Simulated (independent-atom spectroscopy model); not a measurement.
Peak areas are calculated for a homogeneous solid (computed cross sections, dipole angular factors, TPP-2M paths, tabulated binding energies of the elements, no chemical shifts). The TPP-2M gap parameter is set to 0, which shortens the paths if the solid is an insulator. At this photon energy non-dipole terms are ignored and TPP-2M is extrapolated. Listed are full shells bound by more than 14 eV, with kinetic energy above 150 eV and area above 1 % of the strongest (a doublet is listed only if both partners pass the cuts on binding and kinetic energy, and then whole if its stronger partner passes 1 %); Auger lines and the 2s levels of N, O and F are left out, and shallow levels are bands in real solids. Conditions: photon energy 9251.7 eV, 60° between source and analyser; density 3.338 g/cm³.

Q: Every element of the compound shows at least one peak. Which elements are present, and in what ratio?

| binding energy (eV) | relative intensity |
| --- | --- |
| 77.5 | 1.5 |
| 79.8 | 1.1 |
| 161.3 | 6.0 |
| 172.4 | 3.5 |
| 200.0 | 1.2 |
| 202.0 | 0.62 |
| 232.3 | 5.0 |
| 270.0 | 8.4 |
| 329.8 | 3.3 |
| 343.5 | 1.9 |
| 430.3 | 4.2 |
| 726.6 | 8.0 |
| 740.5 | 5.9 |
| 1003.0 | 27.8 |
| 1071.0 | 16.1 |
| 1211.0 | 20.0 |
| 2223.0 | 18.2 |
| 2307.0 | 10.2 |
| 2532.0 | 19.0 |
| 2822.0 | 93.2 |
| 5012.0 | 100.0 |
| 5359.0 | 55.0 |
| 5714.0 | 46.7 |

In this model the signal per atom, relative to the largest, is 1.00 for the peak at 5012.0, 0.311 for the peak at 2822.0, 0.380 for the peak at 2532.0.

A: Cs₂ZrCl₆. Assignments: 77.5 Cs 4d5/2, 79.8 Cs 4d3/2, 161.3 Cs 4p3/2, 172.4 Cs 4p1/2, 200.0 Cl 2p3/2, 202.0 Cl 2p1/2, 232.3 Cs 4s, 270.0 Cl 2s, 329.8 Zr 3p3/2, 343.5 Zr 3p1/2, 430.3 Zr 3s, 726.6 Cs 3d5/2, 740.5 Cs 3d3/2, 1003.0 Cs 3p3/2, 1071.0 Cs 3p1/2, 1211.0 Cs 3s, 2223.0 Zr 2p3/2, 2307.0 Zr 2p1/2, 2532.0 Zr 2s, 2822.0 Cl 1s, 5012.0 Cs 2p3/2, 5359.0 Cs 2p1/2, 5714.0 Cs 2s. Intensity over signal per atom gives Cs 100.0/1.00 ≈ 100, Cl 93.2/0.311 ≈ 300, Zr 19.0/0.380 ≈ 50, in the ratio 2 : 6 : 1.
